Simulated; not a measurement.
## ZrAu under changes of volume

One of the cells (19.630 Å³/atom); the others are scaled copies at fixed shape and fractional positions:

```xyz
2
Lattice="3.1657 0.0000 0.0000 0.0000 3.1657 0.0000 0.0000 0.0000 3.9175" Properties=species:S:1:pos:R:3 pbc="T T T"
Au    1.5828    1.5828    1.9588
Zr    0.0000    0.0000    0.0000
```

The cell comes from a database or a generator and needn't be the stable form of this composition.

```yaml
Program: an electronic-structure code
Functional: PBE
Potentials_or_basis: built-in PAW
Cutoff: "420 eV (not typed: the program's choice for these potentials)"
k_mesh: 8 × 8 × 7
Occupations: fermi-dirac, width 0.05 eV
Spin: no spin polarisation
```

```tsv
volume (Å³/atom)	energy over the lowest point (meV/atom)	pressure (GPa)
18.452	50.17	11.9
18.844	25.81	8.2
19.237	9.91	5.0
19.630	1.57	2.0
20.022	0.00	-0.6
20.415	?	?
20.807	14.42	-5.0
```

Question: What does the run at 20.415 Å³/atom give?

Answer: Energy over the lowest point 4.49 meV/atom; pressure -2.9 GPa.

Worked out: A Birch-Murnaghan fit of order 3 (a polynomial in V^(-2/3)) to the other rows has its minimum at 19.92 Å³/atom with B0 = V·E''(V) = 129 GPa and B' = 4.6 at fixed shape and positions, which overstates the stiffness. It gives 4.51 meV/atom at 20.415 Å³/atom, against the run's 4.49, and -dE/dV = -3.0 GPa, against -2.9.

Energies are extrapolated to zero smearing.

Timing: 7 timed runs behind this (PBE single point; inputs of 2 atoms) took 0.98 to 1.4 s of wall time each (median 1.4 s), on 2 threads of Arm Neoverse V2. Launch command: `dft run input.yaml --threads 2 --pin off --max-ram 5120MiB --backend cpu --events-out ev --progress --plain --runs-dir out`. The hosts were shared, so the times are rough. The program was a development build.
